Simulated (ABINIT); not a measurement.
WC:

```
W C
1.0
     0.00000    2.19268    2.19268
     2.19268    0.00000    2.19268
     2.19268    2.19268    0.00000
W C
1 1
Cartesian
  0.0000 0.0000 0.0000
  2.1927 2.1927 2.1927
```

Measurements of this composition are mostly on another form, of space group No. 187.

| Quantity | Value |
| --- | --- |
| Program | ABINIT 10.8.3 (patched build) |
| Task | single point |
| Functional | PBE |
| Potentials or basis | JTH PAW PBE v2.0 |
| Cutoff | 517 eV |
| k mesh | 10 × 10 × 10 |
| Occupations | fermi-dirac, width 0.05 eV |
| Spin | no spin polarisation |

On this cell: pressure -0.9 GPa; largest force zero by symmetry; band gap on the k mesh none (metal or under the smearing width).

The same run follows on a disturbed copy (atoms moved at random, drawn with an rms of 0.05 Å):

```
CELL_PARAMETERS angstrom
0.00000 2.19268 2.19268
2.19268 0.00000 2.19268
2.19268 2.19268 0.00000
ATOMIC_POSITIONS crystal
W 0.98258 0.99518 0.00280
C 0.51745 0.50594 0.48678
```

Question: What does the disturbed cell give?

Answer: The energy (extrapolated to zero smearing) moves by +20.1 meV/atom; pressure 1.0 GPa; largest force 0.743 eV/Å; band gap on the k mesh none (metal or under the smearing width).

Forces on the atoms (eV/Å):
```
W   -0.083  0.292  0.678
C    0.083 -0.292 -0.678
```

Stress tensor (GPa, compression positive):
```
-1.03 -0.02  0.01
-0.02 -0.18 -0.03
 0.01 -0.03  4.27
```

Timing: of two timed runs behind this (PBE single point; inputs of 2 atoms), the shorter took 21 s of wall time and the longer 2.2 min, on one thread of Arm Neoverse V1. Launch command: `abinit run.abi > log 2>&1`. The hosts were shared with other jobs.
